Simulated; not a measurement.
A plane-wave DFT run (scalar-relativistic PAW potentials unless the input names others): input and command.

```yaml
crystal:
  lattice:
    - [0.0, 3.0387329, 3.0387329]
    - [3.0387329, 0.0, 3.0387329]
    - [3.0387329, 3.0387329, 0.0]
  atoms:
    - { symbol: "Y", position: [0.5, 0.5, 0.5] }
    - { symbol: Sb, position: [0.0, 0.0, 0.0] }
basis:
  ecutwfc: 420
kpoints:
  mp_grid: { grid: [12, 11, 13] }
hamiltonian:
  xc: pbe
scf:
  occupations: { method: gaussian, width: 0.1 }
  max_iter: 100
output:
  forces: true
  eigenvalues: true
  stress: true
```

```bash
dft run input.yaml --threads 1 --pin off --max-ram 1331MiB --backend cpu --events-out ev --progress --plain --runs-dir out
```

Abridged log:
```
Warning: crystal.symmetry: narrowed to the stabiliser of the k-point mesh — unitary ops 48 → 2; excluded 46 operations that carry a point of the 12×11×13 mesh (shift [0, 0, 0]) off the mesh (the run samples exactly the mesh kpoints.mp_grid names, as under crystal.symmetry.detect: false, and its converged state has the mesh's symmetry, not the crystal's; ε∞, the Born charges and the force constants of a linear response (`dielectric:` by the response, `phonons.method: dfpt`) are averaged over those of the crystal's operations that the state keeps within a tolerance, where `mesh_tensors`, `unaver ...
Basis set: ecut = 420 eV, 1067 PW (Γ), exchange–correlation on 60×60×60 points (8 copies of the dense FFT grid, shifted against one another)
Bands: 17, of which v1, the nominal top of the filled ones, is band 13 counted from 1 (12 counted from 0)
Symmetry: 2 space group operations
k-points: 859 of 1716
SCF iter   1: F=—  HF=-10335.477328 eV  |F-HF|=—  |Δ(HF+E_count)|=         —  Δρ=1.03e-3  dr2=8.04e-4  ethr=1.77e-3  ⟨swp⟩=6.0  Hψ=72563  notcnv=0
SCF iter   2: F=—  HF=-10335.476253 eV  |F-HF|=—  |Δ(HF+E_count)|=   1.08e-3  Δρ=5.32e-4  dr2=1.78e-4  ethr=3.09e-6  ⟨swp⟩=2.2  Hψ=33186  notcnv=0
SCF iter   3: F=—  HF=-10335.476273 eV  |F-HF|=—  |Δ(HF+E_count)|=   2.05e-5  Δρ=2.60e-4  dr2=4.78e-5  ethr=6.84e-7  ⟨swp⟩=3.0  Hψ=25609  notcnv=0
SCF iter   4: F=—  HF=-10335.476284 eV  |F-HF|=—  |Δ(HF+E_count)|=   1.13e-5  Δρ=8.42e-5  dr2=3.94e-6  ethr=1.84e-7  ⟨swp⟩=2.2  Hψ=20539  notcnv=0
SCF iter   5: F=—  HF=-10335.476284 eV  |F-HF|=—  |Δ(HF+E_count)|=   4.94e-7  Δρ=1.99e-5  dr2=3.04e-7  ethr=1.52e-8  ⟨swp⟩=2.0  Hψ=24264  notcnv=0
SCF iter   6: F=-10335.476284 eV  HF=-10335.476284 eV  |F-HF|=2.74e-9  |Δ(HF+E_count)|=   5.66e-9  Δρ=6.16e-6  dr2=1.66e-8  ethr=3.85e-10  ⟨swp⟩=5.8  Hψ=55142  notcnv=0
SCF 1 converged in 6 iterations: F = -10335.476284 eV  dr2 = 1.66e-8
SCF converged after 6 iterations
Free energy (F): -10335.476284 eV
Harris-Foulkes:  -10335.476284 eV  (|F-HF|=2.74e-9)
Internal energy: -10335.475264 eV  (E = F + TS)
E sigma→0 (E₀):  -10335.475774 eV
Entropy (-TS):   -0.001020 eV (-0.510 meV/atom)
Fermi energy:    10.761918 eV
--- Forces (eV/Å), atoms counted from 1 ---
  atom   1  Y      0.00000000     0.00000000     0.00000000
  atom   2  Sb     0.00000000     0.00000000     0.00000000
--- Stress (GPa, compression-positive) ---
        4.204034      -0.020636      -0.000196
       -0.020636       4.218295       0.003332
       -0.000196       0.003332       4.224472
  P = ⅓ Tr σ = 4.2156 GPa (42.156 kbar)
```

One setting here is unusual or wrong in general: a mesh that breaks the symmetry (kpoints.mp_grid.grid: [12, 12, 12] → [12, 11, 13]). For this cell it did little harm to the result: the run converged in 6 SCF iterations (reference: 6) with an energy at zero smearing 0.17 meV/atom below the reference's, pressure 4.22 GPa, largest force 0.000 eV/Å, no gap on the mesh. The program drops the symmetry operations that the mesh breaks, which leaves more k-points to solve, 859 here. A reference run from the same start on usual settings converged with pressure 4.22 GPa, largest force 0.000 eV/Å, no gap on the mesh.

Timing: of two timed runs behind this (inputs of 2 atoms), the shorter needed 3.7 s of wall time and the longer 40 s, on one thread (processor not recorded). For example: PBE single point, 3.7 s. The program was a development build.
